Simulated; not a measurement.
# ZrO2 (P2_1/c): band structure with PBE

Aim: the band structure of ZrO2 with PBE.

Program: an electronic-structure code. These are calculated values, not measurements. Logs are shortened: lines on timing, memory, paths and dates and some standing lists are left out, and cuts for length are marked.

**Measured values to compare with.**

“The Role of Oxygen Vacancies in Phase Transition and the Optical Absorption Properties within Nanocrystalline ZrO2”, 2024, pmc:11173411 quotes, for a bulk crystal of ZrO2: band gap 5.83 eV (direct).

How close the calculation comes is told below.

**1. The crystal as given**

Symmetry: P2_1/c, No. 14, monoclinic system. The conventional cell has a = 5.149 Å, b = 5.202 Å, c = 5.323 Å, α = 90.00°, β = 99.16°, γ = 90.00°. Around Zr (site symmetry 1) lie 7 O at 2.05 to 2.27 Å. O (site symmetry 1) has 3 Zr at 2.05 to 2.16 Å as nearest neighbours. Around O (site symmetry 1) lie 4 Zr at 2.15 to 2.27 Å.

**2. Band structure, PBE**

Input file input.yaml:

```yaml
crystal:
  lattice:
    - [5.1487, 0.0, 0.0]
    - [0.0, 5.2023, 0.0]
    - [-0.8477618041, 0.0, 5.2551587544]
  atoms:
    - { symbol: Zr, position: [0.2762, 0.4603, 0.709] }
    - { symbol: Zr, position: [0.7238, 0.9603, 0.791] }
    - { symbol: Zr, position: [0.7238, 0.5397, 0.291] }
    - { symbol: Zr, position: [0.2762, 0.0397, 0.209] }
    - { symbol: O, position: [0.0694, 0.1685, 0.8463] }
    - { symbol: O, position: [0.9306, 0.6685, 0.6537] }
    - { symbol: O, position: [0.9306, 0.8315, 0.1537] }
    - { symbol: O, position: [0.0694, 0.3315, 0.3463] }
    - { symbol: O, position: [0.449, 0.7441, 0.9792] }
    - { symbol: O, position: [0.551, 0.2441, 0.5208] }
    - { symbol: O, position: [0.551, 0.2559, 0.0208] }
    - { symbol: O, position: [0.449, 0.7559, 0.4792] }
hamiltonian:
  xc: pbe
  pseudopotentials: { kind: paw, core: large }
kpoints:
  mp_grid: { grid: [5, 5, 5] }
  band_path:
    path:
      - [[0.0, 0.0, 0.0], [0.0, 0.0, 0.5], [-0.433986103, 0.0, 0.5714582014], [-0.5, 0.0, 0.5], [-0.5, 0.5, 0.5], [-0.566013897, 0.5, 0.4285417986], [-0.5, 0.5, 0.0], [-0.5, 0.0, 0.0], [-0.566013897, 0.0, 0.4285417986]]
      - [[-0.433986103, 0.5, 0.5714582014], [0.0, 0.5, 0.5], [0.0, 0.5, 0.0]]
      - [[0.0, 0.0, 0.5], [0.0, 0.5, 0.5]]
    npoints: 10
scf:
  occupations: { method: fermi_dirac, width: 0.05 }
  n_extra_bands: 30
output:
  forces: true
  stress: true
  eigenvalues: true
  fatbands: false
```

Potentials or basis: built-in PAW.

On the command line:

```console
> dft run input.yaml --threads 2 --pin off --max-ram 5120MiB --backend cpu --events-out ev --progress --plain --runs-dir out
```

The log of the run:

```text
Warning: of Zr the run reads no dataset of the core that `hamiltonian.pseudopotentials.core` asks for: this build lists none beside the file that it uses, or the input names that file
Warning: RAYON_NUM_THREADS=2 ignored (pool sized by the plan → 2); use --threads N
scf.n_extra_bands = 30 over 48 filled bands (N_el = 96.0): the run solves 78 bands
Engine: dft, aarch64-unknown-linux-gnu
Pseudopotentials: kind: paw
Pseudopotential: Zr, paw, valence charge 12, recommended cutoff 420 eV (normal), Zr.paw
Pseudopotential: O, paw, valence charge 6, recommended cutoff 420 eV (normal), O.paw
Functional definition: PBE
  parameter kappa = 0.804
  parameter beta = 0.06672455060314922
  exchange = pbe_x(kappa = kappa, mu = beta*pi^2/3)
  correlation = pbe_c(beta = beta)
Crystal: 12 atoms, lattice volume = 140.760 Å³
Basis set: ecut = 420 eV, 2755 PW (Γ), exchange–correlation on 72×72×72 points (8 copies of the dense FFT grid, shifted against one another)
Bands: 78, of which v1, the nominal top of the filled ones, is band 48 counted from 1 (47 counted from 0)
Symmetry: 4 space group operations
Space group: P21/c (ITA 14), of the structure as read, at distance tolerance 5.2e-5 Å
k-points: 39 of 125
Non-local potential: Zr, projectors of the file, l = 0: 3, l = 1: 2, l = 2: 2, l = 3: 2
Non-local potential: O, projectors of the file, l = 0: 2, l = 1: 2, l = 2: 1
PAW form: soft (Blöchl's): semilocal exchange-correlation on the pseudo side does not see the compensation charge
PAW one-centre angular grid: Zr, 590 points (default); XC on 64 Gauss nodes
PAW one-centre angular grid: O, 110 points (default); XC on 64 Gauss nodes
Initial density: superposition of atomic densities (neutral atoms: chi_scale 0, normalization atom), corrected by the library's trained network
Initial wavefunctions: pseudopotential atomic-orbital guess
Functional: x = pbe(κ = 0.804, μ = 0.2195149727645171), c = pbe(β = 0.06672455060314922)
SCF iter   1: F=—  HF=-21296.073938 eV  |F-HF|=—  |Δ(HF+E_count)|=         —  Δρ=3.54e-3  dr2=5.93e-3  ethr=1.77e-3  ⟨swp⟩=5.0  Hψ=12122  notcnv=0  defer=471
preconditioner: auto → Resta (q_TF=auto, 2.560 Å⁻¹)  ε∞=3.2  [insulator: Δε(μ)=3.699 eV  Ē_g=20.001 eV  σ=0.050 eV  W_gap=1.00  n_scr=34 (ndim 8)  ℏωp=29.4 eV  f_vac=0.028  D(μ)=0.00/eV (n_scr^D=0)  ε∞_Penn≈3.2]
SCF iter   2: F=—  HF=-21296.074897 eV  |F-HF|=—  |Δ(HF+E_count)|=   9.59e-4  Δρ=1.84e-3  dr2=1.25e-3  ethr=6.18e-6  ⟨swp⟩=2.1  Hψ=5297  notcnv=0  defer=616
SCF iter   3: F=—  HF=-21296.075725 eV  |F-HF|=—  |Δ(HF+E_count)|=   8.28e-4  Δρ=8.30e-4  dr2=3.24e-4  ethr=1.31e-6  ⟨swp⟩=2.0  Hψ=3095  notcnv=0  defer=616
SCF iter   4: F=—  HF=-21296.076050 eV  |F-HF|=—  |Δ(HF+E_count)|=   3.25e-4  Δρ=9.96e-5  dr2=9.19e-6  ethr=3.37e-7  ⟨swp⟩=2.2  Hψ=3448  notcnv=0  defer=616
SCF iter   5: F=—  HF=-21296.076019 eV  |F-HF|=—  |Δ(HF+E_count)|=   3.08e-5  Δρ=7.06e-5  dr2=5.30e-6  ethr=9.58e-9  ⟨swp⟩=2.0  Hψ=3700  notcnv=0  defer=616
SCF iter   6: F=—  HF=-21296.076019 eV  |F-HF|=—  |Δ(HF+E_count)|=   1.74e-7  Δρ=1.25e-5  dr2=2.00e-7  ethr=5.52e-9  ⟨swp⟩=2.0  Hψ=3200  notcnv=0  defer=616
SCF iter   7: F=-21296.076019 eV  HF=-21296.076019 eV  |F-HF|=1.83e-8  |Δ(HF+E_count)|=   2.22e-7  Δρ=3.22e-6  dr2=1.19e-8  ethr=1.04e-10  ⟨swp⟩=10.3  Hψ=14029  notcnv=0
SCF 1 converged in 7 iterations: F = -21296.076019 eV  dr2 = 1.19e-8
NSCF: frozen V_eff on 113 k-points
SCF converged after 7 iterations
Free energy (F): -21296.076019 eV
Harris-Foulkes:  -21296.076019 eV  (|F-HF|=1.83e-8)
Internal energy: -21296.076019 eV  (E = F + TS)
E sigma→0 (E₀):  -21296.076019 eV
Fermi energy:    12.373437 eV
--- Per-component energies (eV) ---
  E_band       = -362.547904
  E_kinetic    = 2751.792860
  E_local      = -5081.025925  (includes V_loc(G=0)·N_el)
  E_nonlocal   = 685.718371
  E_hartree    = 1706.087218
  E_xc         = -1247.475201
  E_vxc        = -1530.684310  (∫ρ·V_xc dr)
  E_paw        = -13076.002994  (= ΣΔE_a)
  E_vpaw       = -600.546364  (= ΣTr[D̂ρ^β])
  E_aug_tail   = 0.019943  (compensation charges beyond the density's cutoff)
  E_ewald      = -7035.190292
  E_smearing   = -0.000000  (= −TS)
  E_closure    = -0.000000  (closes the sum)
  Σ components = -21296.076019   (vs F -21296.076019, Δ=0.00e0)
--- Forces (eV/Å), atoms counted from 1 ---
  atom   1  Zr     0.00140604    -0.11108045     0.08362007
  atom   2  Zr    -0.00140604    -0.11108045    -0.08362007
  atom   3  Zr    -0.00140604     0.11108045    -0.08362007
  atom   4  Zr     0.00140604     0.11108045     0.08362007
  atom   5  O     -0.04978302     0.01132930    -0.07630374
  atom   6  O      0.04978302     0.01132930     0.07630374
  atom   7  O      0.04978302    -0.01132930     0.07630374
  atom   8  O     -0.04978302    -0.01132930    -0.07630374
  atom   9  O     -0.03213392    -0.11193893    -0.03163978
  atom  10  O      0.03213392    -0.11193893     0.03163978
  atom  11  O      0.03213392     0.11193893     0.03163978
  atom  12  O     -0.03213392     0.11193893    -0.03163978
  max |Σ_I F_I| component: 1.39e-17 eV/Å
--- Stress (GPa, compression-positive) ---
        4.788634       0.000000      -0.341682
        0.000000       5.279188       0.000000
       -0.341682       0.000000       4.679256
  P = ⅓ Tr σ = 4.9157 GPa (49.157 kbar)
--- Band table (eV; the first three rows and the last of 39) ---
  k-point 0: bands = ["-37.0017", "-36.9398", "-36.9315", "-36.9314", "-15.6521", "-15.5924", "-15.5845", "-15.2419", "-15.1592", "-15.1026", "-15.0444", "-15.0121", "-14.9747", "-14.9405", "-14.8989", "-14.8223", "-7.0898", "-6.1141", "-5.9509", "-5.8598", "-5.2915", "-5.2137", "-5.0011", "-4.8969", "5.5040", "5.5081", "5.9611", "6.1083", "6.1112", "6.4594", "7.3044", "7.4624", "7.7360", "7.9303", "7.9831", "8.0420", "8.6404", "8.6847", "8.7334", "8.7794", "8.8886", "9.3322", "9.4251", "9.7110", "9.9315", "10.0267", "10.3110", "10.5254", "14.5626", "14.9054", "15.1821", "15.4521", "15.5348", "15.9325", "16.0276", "16.3364", "16.3863", "16.9143", "16.9967", "17.0581", "17.3380", "17.4907", "17.8531", "18.5934", "18.6126", "18.9238", "19.6630", "19.8510", "20.2801", "22.5849", "22.8683", "22.9813", "23.7951", "23.9917", "24.9402", "25.0579", "25.3289", "25.5348"]
  k-point 1: bands = ["-36.9957", "-36.9450", "-36.9321", "-36.9316", "-15.6152", "-15.5568", "-15.5266", "-15.2839", "-15.2168", "-15.0702", "-15.0409", "-15.0342", "-14.9797", "-14.9390", "-14.9079", "-14.8827", "-6.9322", "-6.0675", "-5.9341", "-5.8376", "-5.3460", "-5.2770", "-5.0876", "-4.9401", "5.5984", "5.6966", "6.0470", "6.2043", "6.3656", "6.5939", "7.1728", "7.4225", "7.5631", "7.8213", "7.9737", "8.1668", "8.3129", "8.5579", "8.6277", "8.9052", "8.9934", "9.1434", "9.3427", "9.7047", "9.8477", "9.9815", "10.1902", "10.3721", "14.6101", "14.9125", "14.9929", "15.4196", "15.7626", "15.9385", "16.2195", "16.3005", "16.5339", "16.6661", "17.0754", "17.4426", "17.4497", "17.6920", "17.8693", "18.5569", "18.5839", "19.0026", "19.4552", "19.8950", "20.1798", "21.6776", "23.0471", "23.2966", "24.0289", "24.0721", "24.7494", "25.3371", "25.5604", "25.6682"]
  k-point 2: bands = ["-36.9799", "-36.9604", "-36.9322", "-36.9319", "-15.5111", "-15.4702", "-15.4078", "-15.3556", "-15.3256", "-15.1522", "-15.0245", "-15.0136", "-15.0030", "-14.9740", "-14.9338", "-14.9275", "-6.5281", "-6.0634", "-5.9593", "-5.8952", "-5.3698", "-5.2662", "-5.2620", "-5.0851", "5.8656", "6.0958", "6.2220", "6.4263", "6.8705", "6.8911", "7.0379", "7.0854", "7.1859", "7.7826", "7.8223", "7.9401", "8.0730", "8.4143", "8.4670", "8.9036", "8.9409", "9.1553", "9.2206", "9.6371", "9.8113", "9.8697", "10.0088", "10.1282", "14.7173", "14.8508", "15.0039", "15.1695", "15.9668", "15.9803", "16.4289", "16.4807", "16.5499", "16.5896", "17.1873", "17.3864", "18.0200", "18.0440", "18.2112", "18.4885", "18.5369", "18.9712", "19.3575", "19.8986", "20.0493", "20.4447", "23.3073", "23.7053", "23.9642", "24.4654", "24.5838", "25.1246", "25.7667", "26.0183"]
  k-point 38: bands = ["-36.9696", "-36.9594", "-36.9393", "-36.9358", "-15.5878", "-15.5535", "-15.4830", "-15.4162", "-15.2151", "-15.1142", "-15.0424", "-15.0050", "-14.9548", "-14.9361", "-14.9039", "-14.8812", "-6.4443", "-6.2139", "-5.9677", "-5.9171", "-5.3697", "-5.3324", "-5.0862", "-5.0659", "6.0468", "6.1978", "6.4123", "6.4356", "6.5725", "6.8077", "6.9650", "7.0047", "7.4112", "7.7593", "7.9036", "8.2054", "8.2597", "8.3301", "8.6784", "8.9135", "8.9827", "9.2421", "9.3224", "9.3428", "9.5983", "9.6595", "9.7722", "9.8914", "14.6853", "14.8129", "15.0787", "15.3109", "15.7694", "15.8214", "15.9561", "16.0881", "16.3284", "16.5328", "17.1031", "17.3699", "17.6807", "17.7585", "18.4175", "18.8831", "19.0946", "19.3148", "19.6704", "19.8735", "20.7280", "21.3726", "21.7371", "22.1465", "23.4530", "23.7066", "24.3761", "24.7588", "26.4463", "26.6465"]
```

It took 34 s on 2 threads of Arm Neoverse V1, shared host; peak memory 0.79 GiB.

What came out:

```
Free energy             : -21296.0760 eV
Pressure                : 4.9 GPa
Largest force           : 0.139 eV/Å
Band gap on the k mesh  : 3.69 eV, indirect (least direct gap 3.75 eV)
Band gap along the path : 3.67 eV, indirect (least direct gap 3.72 eV)
```

Forces on the atoms (eV/Å):
```
Zr   0.001 -0.111  0.084
Zr  -0.001 -0.111 -0.084
Zr  -0.001  0.111 -0.084
Zr   0.001  0.111  0.084
O   -0.050  0.011 -0.076
O    0.050  0.011  0.076
O    0.050 -0.011  0.076
O   -0.050 -0.011 -0.076
O   -0.032 -0.112 -0.032
O    0.032 -0.112  0.032
O    0.032  0.112  0.032
O   -0.032  0.112 -0.032
```

Levels at the corners of the path, in eV from the valence-band top:
| point | band 44 | band 45 | band 46 | band 47 | band 48 | band 49 | band 50 | band 51 | band 52 | band 53 |
| --- | --- | --- | --- | --- | --- | --- | --- | --- | --- | --- |
| Γ | -0.81 | -0.59 | -0.50 | -0.21 | 0.00 | 4.04 | 4.38 | 4.66 | 4.93 | 5.01 |
| Y | -1.03 | -0.75 | -0.75 | -0.46 | -0.46 | 4.26 | 4.26 | 4.54 | 4.54 | 5.46 |
| H | -1.08 | -0.99 | -0.72 | -0.62 | -0.33 | 3.80 | 3.96 | 4.84 | 4.90 | 5.03 |
| C | -1.22 | -0.93 | -0.93 | -0.47 | -0.47 | 3.86 | 3.86 | 4.90 | 4.90 | 5.12 |
| E | -1.20 | -1.00 | -1.00 | -0.69 | -0.69 | 4.10 | 4.10 | 4.63 | 4.63 | 5.04 |
| M1 | -1.25 | -0.99 | -0.99 | -0.67 | -0.67 | 4.11 | 4.11 | 4.66 | 4.66 | 5.02 |
| A | -1.36 | -0.93 | -0.93 | -0.56 | -0.56 | 4.30 | 4.30 | 4.63 | 4.63 | 5.40 |
| X | -0.87 | -0.71 | -0.55 | -0.41 | -0.07 | 3.67 | 4.54 | 4.58 | 4.76 | 5.18 |
| H1 | -1.08 | -0.99 | -0.72 | -0.62 | -0.33 | 3.80 | 3.96 | 4.84 | 4.90 | 5.03 |
| M | -1.25 | -0.99 | -0.99 | -0.67 | -0.67 | 4.11 | 4.11 | 4.66 | 4.66 | 5.02 |
| D | -0.89 | -0.88 | -0.88 | -0.64 | -0.64 | 4.37 | 4.37 | 4.52 | 4.52 | 5.19 |
| Z | -1.03 | -0.82 | -0.82 | -0.43 | -0.43 | 4.52 | 4.52 | 4.90 | 4.90 | 5.26 |
| Y | -1.03 | -0.75 | -0.75 | -0.46 | -0.46 | 4.26 | 4.26 | 4.54 | 4.54 | 5.46 |
| D | -0.89 | -0.88 | -0.88 | -0.64 | -0.64 | 4.37 | 4.37 | 4.52 | 4.52 | 5.19 |

Caveat: the pressure holds a Pulay correction of +0.7 GPa for the finite cutoff.

**3. Comparison with measurements**

Step 2. A measured gap of ZrO2 is 5.83 eV (direct; quoted in “The Role of Oxygen Vacancies in Phase Transition and the Optical Absorption Properties within Nanocrystalline ZrO2”, 2024, pmc:11173411); the calculated 3.67 eV misses it by -2.16 eV. Spin-orbit coupling on Zr is left out. The value is that of PBE, without temperature or zero-point motion. Semilocal functionals fall short of measured gaps as a rule.
